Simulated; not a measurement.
Sc4C3: Field gradients at the nuclei

The cell is a computed structure from the Materials Project (it need not be an observed phase), taken as it stands.

```xyz
14
Lattice="-3.6072 3.6072 3.6072 3.6072 -3.6072 3.6072 3.6072 3.6072 -3.6072" Properties=species:S:1:pos:R:3 pbc="T T T"
Sc    1.4470   -1.4470    2.1602
Sc    0.3566    3.9638   -0.3566
Sc    1.4470    1.4470    1.4470
Sc    2.1602    1.4470   -1.4470
Sc    3.2506    3.2506    3.2506
Sc    3.9638   -0.3566    0.3566
Sc   -0.3566    0.3566    3.9638
Sc   -1.4470    2.1602    1.4470
C    -1.8036    2.7054    3.6072
C     3.6072   -1.8036    2.7054
C     3.6072    1.8036    0.9018
C     2.7054    3.6072   -1.8036
C     0.9018    3.6072    1.8036
C     1.8036    0.9018    3.6072
```

Atoms are numbered from 1 in the order listed; like atoms form one site, named after its first atom.

All values are calculated (DFT, r2SCAN, plane waves and PAW, scalar-relativistic, 500 eV cutoff, Γ-centred 6×6×6 k-points, Fermi–Dirac smearing 0.02 eV), not measured.

C_Q = eQV_zz/h, which is 24.18 MHz for Q = 1 b and V_zz = 10²¹ V/m²; η = (V_xx − V_yy)/V_zz. Directions are in the Cartesian axes of the cell vectors above, for the atom listed; none is given where the gradient is under 0.02 or η is above 0.95.

| site | first atom | first shell | V_zz (10²¹ V/m²) | η | direction of V_zz (x, y, z) |
| --- | --- | --- | --- | --- | --- |
| Sc | 1 | 3 C at 2.26 Å; also 3 C at 2.78 Å | 1.44 | 0.00 | -0.58 0.58 0.58 |
| C | 9 | 4 Sc at 2.26 Å; also 4 Sc at 2.78 Å | 2.19 | 0.00 | 0.00 1.00 0.00 |

An axis of threefold or higher order runs through Sc and C, so V_zz lies along it and η is zero.

The run took 52 s of wall time (52 s of CPU time) and 0.88 GiB at its peak, on 1 thread of Arm Neoverse V2 (aarch64; 32 cores open to the job, memory cap 2.5 GiB, no GPU), a shared host with a load of 0.7 a core.
